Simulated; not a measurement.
Sb2Au, space group Fm-3m, a surface slab

With the DFT code, driven from Python.

At the Python prompt:
```pycon
>>> import dft as az
>>> from ase import Atoms
>>> from ase.build import surface
>>> import numpy as np
>>> atoms = Atoms(
...     ['Sb', 'Sb', 'Au'],
...     scaled_positions=[
...         [0.25, 0.25, 0.25],
...         [0.75, 0.75, 0.75],
...         [0.0, 0.0, 0.0],
...     ],
...     cell=[
...         [0.0, 3.328, 3.328],
...         [3.328, 0.0, 3.328],
...         [3.328, 3.328, 0.0],
...     ],
...     pbc=True,
... )
>>> # Miller indices count the vectors of the cell as typed
>>> slab = surface(atoms, (0, 0, 1), 2, vacuum=7.0)
>>> slab.pbc = True
>>> print(slab.get_chemical_formula(), 'area {:.3f} A^2, cell height {:.2f} A'.format(np.linalg.norm(np.cross(slab.cell[0], slab.cell[1])), slab.cell[2, 2]))
Au2Sb4 area 19.183 A^2, cell height 20.72 A
>>> def common(structure):
...     return (
...         az.Crystal.from_ase(structure).calculation()
...         .functional(az.Functional.PBE, dispersion='D4')
...         .occupations('Fermi-Dirac')  # fractional filling near the Fermi level
...     )
...
>>> model = (
...     common(slab)
...     .kpoints(4, 4, 1)  # the mesh must be finer for metals
...     .electric_field(axis=3, dipole_correction=True)
...     .relax(force_tolerance=0.03, max_steps=30)  # relax until the tolerances are met
... )
>>> out = model.run(threads=1, backend='cpu')
DeckWarning: basis.ecutwfc = 420 eV, auto-derived from the records' recommended cutoffs: set by Sb (normal level)
>>> rep = out.report
>>> rep['mixing_algorithm'], rep['preconditioner'], rep['eigensolver']
('MSR1', 'LDOS', 'band_cg')
>>> rep['published_state_doubts']
[]
>>> print(f'slab free energy {rep["free_energy_ev"]:.4f} eV, Fermi level {rep["fermi_energy_ev"]:.3f} eV')
slab free energy -52237.6042 eV, Fermi level 2.253 eV
>>> face = rep['work_function']
>>> print('work function (eV), upper and lower face:', *(round(face[k], 3) for k in ('phi_plus_ev', 'phi_minus_ev') if face.get(k) is not None))
work function (eV), upper and lower face: 4.067 4.305
>>> print(f'dipole {face["dipole_moment_e_ang"]:+.4f} e A')
dipole +0.0252 e A
>>> # two faces, so half the excess energy for each
>>> bulk = common(atoms).kpoints(6, 6, 6).run(threads=1, backend='cpu').report
>>> excess = rep['free_energy_ev'] - bulk['free_energy_ev'] * len(slab) / len(atoms)
>>> area = np.linalg.norm(np.cross(slab.cell[0], slab.cell[1]))
>>> print(f'mean surface energy {excess / (2 * area) * 16.02177:.3f} J/m^2 ({1000 * excess / (2 * area):.1f} meV/A^2)')
mean surface energy 0.688 J/m^2 (42.9 meV/A^2)
>>> print('atom   z before  z after (A)')
atom   z before  z after (A)
>>> for atom, site in zip(slab, out.lattice.sites):
...     print(f'{atom.symbol:3s} {atom.z:9.3f} {site.position_ang[2]:9.3f}')
...
Sb      7.961     7.635
Sb      9.882    10.082
Au      7.000     7.352
Sb     11.804    12.266
Sb     13.725    13.422
Au     10.843    10.457
```

Reading the output:
- Absolute energies stand on the zero of these potentials, so only differences at equal settings mean something. A total without «per atom» is that of the cell as typed.
- Dispersion corrections can be off by several per cent in the lattices of metals, and by several GPa in the pressure at a fixed cell.
- For a metal this k-point mesh is coarse: on a finer one energies can move by several to tens of meV an atom and pressures by half a GPa or more, differences at one mesh by less.
- The relaxation stopped at 0.018 eV/Å, so the energy gained is a lower bound and displacements are uncertain.
- Only differences from the Fermi energy are physical; the zero of the scale is a convention.
- Spin-orbit coupling, which matters for elements this heavy, is left out.
- The starting cell is as deposited in a crystallographic database; the results hold for this polymorph, which needn't be the stable one.
- Warnings are shown shortened and without file and line.
- The slab is thin and cut from the structure as given; a cut can leave two unlike or polar faces, and the surface energy is then their mean. Miller indices refer to the vectors of the cell as typed, and the lattice isn't relaxed for this functional, so relaxation and surface energy can hold strain.
- Finished in 42 s on 1 thread of Arm Neoverse V1, with other jobs on the host, peak memory 0.65 GiB.

(A comment or docstring line of the script was reworded after the run, the code is as it ran; lines on the test bed's own set-up are left out of the output.)
